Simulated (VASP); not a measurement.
Here is a VASP 6.6.1 calculation.

File INCAR:

```
SYSTEM = SnPt
PREC = Accurate
ENCUT = 520
EDIFF = 1E-6
ISMEAR = 0
SIGMA = 0.1
LREAL = .False.
LASPH = .True.
NELM = 100
ALGO = Fast
ISIF = 2
LWAVE = .False.
LCHARG = .True.
GGA = PE
IVDW = 12
LELF = .True.
LVHAR = .True.
NBANDS = 32
```

Contents of KPOINTS:

```
regular mesh
0
Gamma
  12 12 8
  0 0 0
```

The input POSCAR:

```
SnPt
1.0
    4.1315920166      0.0000000000      0.0000000000
   -2.0657960083      3.5780636445      0.0000000000
    0.0000000000      0.0000000000      5.4666332988
Sn Pt
2 2
Direct
    0.3333333333      0.6666666667      0.2500000000
    0.6666666667      0.3333333333      0.7500000000
    0.0000000000      0.0000000000      0.0000000000
    0.0000000000      0.0000000000      0.5000000000
```

Potentials or basis: VASP PAW PBE potentials, release 64 (Sn_d, Pt).

Command:

```console
$ cat potpaw_PBE.64/Sn_d/POTCAR potpaw_PBE.64/Pt/POTCAR > POTCAR
$ mpirun -np 1 vasp_std > vasp.out
```

(1) Estimate the band gap on the k mesh.

(2) What does it give for the dispersion energy per atom?

(3) What does it give for the pressure?

Answers

(1) none (metal or under the smearing width).

(2) -0.553 eV.

(3) -0.1 GPa.

Caveat: pairwise dispersion overbinds metals, which lowers pressure and volume.

The PBE+D3(BJ) single point behind this (4 atoms in its input) took 3.8 min of wall time on one MPI rank of Intel Xeon Platinum 8488C (Sapphire Rapids). The host was shared with other jobs.
